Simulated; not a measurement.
HfS: computed properties

The calculation used DFT PBE, scalar-relativistic, plane waves, PAW.

Plane waves to 420 eV, a k mesh through Γ of 12×12×12 on the computed 2-atom cell and Gaussian smearing (0.10 eV); no spin polarisation.

The structure is relaxed at this level of theory with its symmetry kept. Whether it is the stable form of this composition wasn't checked.

```cif
data_structure
_symmetry_space_group_name_H-M 'P 1'
_symmetry_Int_Tables_number 1
_cell_length_a 3.3986
_cell_length_b 3.3986
_cell_length_c 3.4512
_cell_angle_alpha 90.000
_cell_angle_beta 90.000
_cell_angle_gamma 120.000
_cell_volume 34.52
loop_
_atom_site_label
_atom_site_type_symbol
_atom_site_fract_x
_atom_site_fract_y
_atom_site_fract_z
_atom_site_occupancy
Hf1 Hf 0.00000 0.00000 0.00000 1
S1 S 0.66667 0.33333 0.50000 1
```

Task: Formation energy from the elements' standard states (uncorrected)?

Result: -1.497 eV/atom.

Task: Density of states at the Fermi level?

Result: 0.09 states/eV per cell (so small that it hangs on the mesh: a semimetal, or crossings between mesh points).

Task: Löwdin character within 0.5 eV of the Fermi level?

Result: Hf 5d 91 %, unprojected 5 %.

Task: Bulk modulus?

Result: 149 GPa.

Task: Its pressure derivative?

Result: 4.2.

Task: Bader charges (e)?

Result: Hf (1 in the cell) 1.37, S (1 in the cell) -1.37.

Spin-orbit coupling is left out, which matters for the bands of heavy elements.

Run times: 8 of the runs behind this (inputs of 2 to 32 atoms) took 16 to 92 s of wall time each (median 35 s), on 1 to 10 threads of various AMD EPYC and Intel Xeon processors (where recorded). Among them: PBE single point, 21 s on one thread; PBE cell relaxation, 92 s on one thread. This isn't a like-for-like benchmark. Some hosts were shared, so the times are rough. The program was a development build.
